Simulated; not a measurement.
CaIrO3:

```xyz
10
Lattice="1.5733 -4.9345 0.0000 1.5733 4.9345 0.0000 0.0000 0.0000 7.3019" Properties=species:S:1:pos:R:3 pbc="T T T"
Ir    0.0000    0.0000    0.0000
Ir    0.0000    0.0000    3.6509
Ca    1.5733   -2.4692    1.8255
Ca    1.5733    2.4692    5.4764
O     1.5733   -1.2593    4.0197
O     1.5733    1.2593    0.3687
O     1.5733    1.2593    3.2822
O     1.5733   -1.2593    6.9332
O     1.5733    4.1884    1.8255
O     1.5733   -4.1884    5.4764
```

Base run:

| Property | Result |
| --- | --- |
| Program | unnamed code |
| Functional | r2SCAN |
| Potentials or basis | built-in PAW |
| Cutoff | 500 eV (not typed: the program's choice for these potentials) |
| k mesh | 9 × 9 × 4 |
| Occupations | fermi-dirac, width 0.05 eV |
| Spin | no spin polarisation |

Its results: band gap on the k mesh none (metal or under the smearing width); pressure -1.6 GPa; largest force 0.211 eV/Å.

Q: The run is repeated on the same cell with these changes: functional from r2SCAN to LDA; cutoff from 500 eV (not typed: the program's choice for these potentials) to 420 eV (not typed: the program's choice for these potentials). What comes out?

A: Band gap on the k mesh none (metal or under the smearing width); pressure -10.0 GPa; largest force 0.487 eV/Å.

Caveats: the PAW data sets come from PBE, with cores solved anew for the run's functional, which leaves a small shift of forces and pressure.

Cost: of two timed runs behind this (inputs of 10 atoms), the shorter took 32 s of wall time and the longer 56 s, on 4 threads of Arm Neoverse V1. Launch command: `dft run input.yaml --threads 4 --pin off --max-ram 11264MiB --backend cpu --events-out ev --progress --plain --runs-dir out`. The hosts were shared with other jobs. The program was a development build.
